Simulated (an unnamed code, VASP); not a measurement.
**One calculation of AlN, two programs**

The input INCAR:

```
ALGO = Normal ; EDIFF = 1E-7
EDIFFG = -0.05 ; ENCUT = 600
GGA = PE ; IBRION = 2
ISIF = 3 ; ISMEAR = 0
LASPH = True ; LCHARG = False
LREAL = False ; LWAVE = False
NELM = 100 ; NSW = 80
PREC = Accurate ; SIGMA = 0.1
```

The input KPOINTS:

```
k-points
0
Gamma
  6 6 4
```

Contents of POSCAR:

```
AlN
1.0
    3.4969788924      0.0000000000      0.0000000000
   -1.7484894462      3.0284725573      0.0000000000
    0.0000000000      0.0000000000      5.7461715918
Al N
2 2
Direct
    0.3333333333      0.6666666667      0.0006951203
    0.6666666667      0.3333333333      0.5006951203
    0.3333333333      0.6666666667      0.3753048797
    0.6666666667      0.3333333333      0.8753048797
```

Input for the unnamed code:

```yaml
crystal:
  lattice:
    - [3.4969788924, 0.0, 0.0]
    - [-1.7484894462, 3.0284725573, 0.0]
    - [0.0, 0.0, 5.7461715918]
  atoms:
    - { symbol: Al, position: [0.3333333333, 0.6666666667, 0.0006951203] }
    - { symbol: Al, position: [0.6666666667, 0.3333333333, 0.5006951203] }
    - { symbol: "N", position: [0.3333333333, 0.6666666667, 0.3753048797] }
    - { symbol: "N", position: [0.6666666667, 0.3333333333, 0.8753048797] }
basis:
  ecutwfc: 420
kpoints:
  mp_grid: { grid: [6, 6, 4] }
hamiltonian:
  xc: pbe
scf:
  occupations: { method: gaussian, width: 0.1 }
output:
  forces: true
  stress: true
  eigenvalues: true
relax:
  adjacent_minimum: "off"
  f_tol: 0.05
  max_steps: 60
  cell: { stress_tol: 0.5 }
```

Alike in both runs: task relaxation of cell and atoms; functional PBE; k mesh 6 × 6 × 4; occupations gaussian, width 0.1 eV; no spin polarisation.

|  | VASP | unnamed code |
| --- | --- | --- |
| version | VASP 6.6.1 | unnamed code |
| potentials or method | VASP PAW PBE potentials, release 64 (Al, N) | scalar-relativistic, plane waves, PAW |
| plane-wave cutoff (eV) | 600 | 420 |
| valence electrons in the cell | 16 | 16 |

The unnamed code gave:

```
gap on the k mesh at the Fermi level, each at its own relaxed structure (eV) : 4.02
relaxed volume (Å³/atom)                                                     : 10.67
relaxed cell length with the largest relative difference (Å)                 : 5.023
energy change over the relaxation (meV/atom)                                 : -648
```

Question: Which values does VASP return?

Answer: gap on the k mesh at the Fermi level, each at its own relaxed structure (eV): 4.06; relaxed volume (Å³/atom): 10.62; relaxed cell length with the largest relative difference (Å): 5.014; energy change over the relaxation (meV/atom): -657.

Caveats: the volume moved by over 15 % (VASP).

Time and hardware:

- unnamed code: 9.1 s of wall time on 1 thread of an Intel Xeon Platinum 8488C (Sapphire Rapids), started by `dft run input.yaml --threads 1 --pin off --max-ram 2560MiB --backend cpu --events-out ev --progress --plain --runs-dir out`.

Each time is that of a single run on a shared host, so it is rough. The unnamed code's time covers its whole relaxation, of 7 steps. The unnamed code was a development build. These times show the scale of the cost.
